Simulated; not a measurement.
## Stability checks on a candidate for HfSeS

It was relaxed at this level from a Materials Project cell.

Theory: DFT PBE, scalar-relativistic, plane waves, PAW. Cutoff 420 eV, Γ-centred 12×12×4 mesh (3-atom cell), Gaussian smearing of 0.02 eV, no spin polarisation.

```cif
data_structure
_symmetry_space_group_name_H-M 'P3m1'
_symmetry_Int_Tables_number 156
_cell_length_a 3.7100
_cell_length_b 3.7100
_cell_length_c 6.8797
_cell_angle_alpha 90.000
_cell_angle_beta 90.000
_cell_angle_gamma 120.000
_cell_volume 82.01
loop_
_atom_site_label
_atom_site_type_symbol
_atom_site_symmetry_multiplicity
_atom_site_Wyckoff_symbol
_atom_site_fract_x
_atom_site_fract_y
_atom_site_fract_z
_atom_site_occupancy
Hf1 Hf 1 a 0.00000 0.00000 0.98852 1
Se1 Se 1 b 0.33333 0.66667 0.22523 1
S1 S 1 c 0.66667 0.33333 0.78625 1
```

Formation energies are uncorrected and refer to the elements' standard structures at the same level.

Problem. These tests were run: energy against the elements; phonons on a 2×2×1 q mesh. What do they show?

Solution.

```
                       test                         result
energy against the elements                 −1.459 eV/atom
  phonons on a 2×2×1 q mesh  no imaginary mode on the mesh
```

It fails none of these tests. Competing phases weren't compared here.

Weakly bound directions are ill-defined at this level, which has no dispersion term. These runs have no spin–orbit coupling, which can matter for Hf. The reference forms of S and Se are held partly by dispersion forces, which this level lacks. The run for the phonons used a 12×12×4 k mesh.

Wall time of the runs, where recorded: PBE single point (3 atoms), 3.3 s; PBE cell relaxation (2 runs, 3 atoms), 18 s to 2.1 min each; PBE phonon run, 8.8 min. They ran on one thread of Intel Xeon Platinum 8488C (Sapphire Rapids). Launch command: `dft run input.yaml --threads 1 --pin off --max-ram 2560MiB --backend cpu --events-out ev --progress --plain --runs-dir out`. Each time covers all that its run computed. The hosts were shared, so the times are rough. The program was a development build.
